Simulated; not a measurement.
# Ti₂O: two-dimensional strain map

The calculation used an electronic-structure code, DFT r2SCAN+U, scalar-relativistic, plane waves, PAW. The runs took a 500 eV cutoff, a Γ-centred 18×18×10 mesh and Gaussian smearing (0.15 eV). U_eff on d shells: Ti 4 eV. No spin polarisation. Energies are free energies at this smearing, counted from the undisturbed cell; pressure is positive in compression.

Reference structure (relaxed at this level; it needn't be the usual structure):

```
Ti O
1.0
     2.96881    0.00000    0.00000
    -1.48441    2.57107    0.00000
     0.00000    0.00000    4.88874
Ti O
2 1
Direct
  0.66667 0.33333 0.27076
  0.33333 0.66667 0.72924
  0.00000 0.00000 0.00000
```

The cell is strained by p along both x and y and by q along z, fractional coordinates fixed. Points are written (p, q).

Energy above the undisturbed cell in meV/atom (a dash: not computed):

```
 p \ q  -0.080  -0.040  0.000  0.040  0.080
-0.080       ?   371.5  271.7  224.4  218.0
-0.040       ?       –   61.6      –   83.2
 0.000   103.2       ?    0.0   19.8   73.3
 0.040   102.1       –   50.4      –      ?
 0.080   196.4       –  182.4      –  298.9
```

Question: Fill in the withheld energies.

Answer: (-0.080, -0.080): 538.2; (-0.040, -0.080): 234.1; (0.000, -0.040): 24.0; (0.040, 0.080): 158.3.

Cost: 19 of the runs behind this (r2SCAN+U single point; inputs of 3 atoms) needed 9.1 to 24 s of wall time each (median 11 s), on 1 to 2 threads of Intel Xeon 6975P-C (Granite Rapids) or Intel Xeon Platinum 8559C (Emerald Rapids). The hosts were shared, and the program was a development build.
